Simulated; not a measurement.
Input of a run:

input.yaml

```yaml
crystal:
  lattice:
    - [2.8214747274, 0.0, 0.0]
    - [-1.4107373637, 2.44346879, 0.0]
    - [0.0, 0.0, 4.527088]
  atoms:
    - { symbol: Pt, position: [0.3333333333, 0.6666666667, 0.5] }
    - { symbol: Mo, position: [0.6666666667, 0.3333333333, 0.0] }
hamiltonian:
  xc: blyp
  pseudopotentials: { kind: paw }
kpoints:
  mp_grid: { grid: [11, 11, 6] }
scf:
  occupations: { method: fermi_dirac, width: 0.05 }
output:
  forces: true
  stress: true
  eigenvalues: true
relax:
  f_tol: 0.01
  max_steps: 40
  cell: { stress_tol: 0.05 }
```

Potentials or basis: built-in PAW.

Launch:

```bash
$ dft run input.yaml --threads 2 --pin off --max-ram 5632MiB --backend cpu --events-out ev --progress --plain --runs-dir out
```

Q: What does it give for the space group after relaxing (to 0.05 Å)?

A: P-6m2 (No. 187).

Q: What does it give for the relaxed cell?

A: a = 2.859 Å, b = 2.859 Å, c = 4.596 Å, α = 90.00°, β = 90.00°, γ = 120.00°.

Q: Predict the band gap on the k mesh.

A: None (metal or under the smearing width).

The path:
| step | energy change (eV) | largest force (eV/Å) | volume (Å³) |
| --- | --- | --- | --- |
| 1 | 0.0000 | 0.0000 | 31.21 |
| 2 | -0.0398 | 0.0000 | 32.75 |
| 3 | -0.0410 | 0.0000 | 32.54 |
| 4 | -0.0410 | 0.0000 | 32.53 |
| 5 | -0.0414 | 0.0000 | 32.53 |

Caveat: the plane-wave basis is chosen anew once the cell has moved, so the energies of steps on either side of that aren't comparable; the PAW data sets come from PBE, with cores solved anew for the run's functional, which leaves a small shift of forces and pressure. Spin-orbit coupling is left out, which matters for the levels of Pt.

Cost: the BLYP cell relaxation behind this (2 atoms in its input) took 11 s (wall time) on 2 threads of Arm Neoverse V2, with a peak memory of 0.35 GiB. The host was shared with other jobs. The program was a development build.
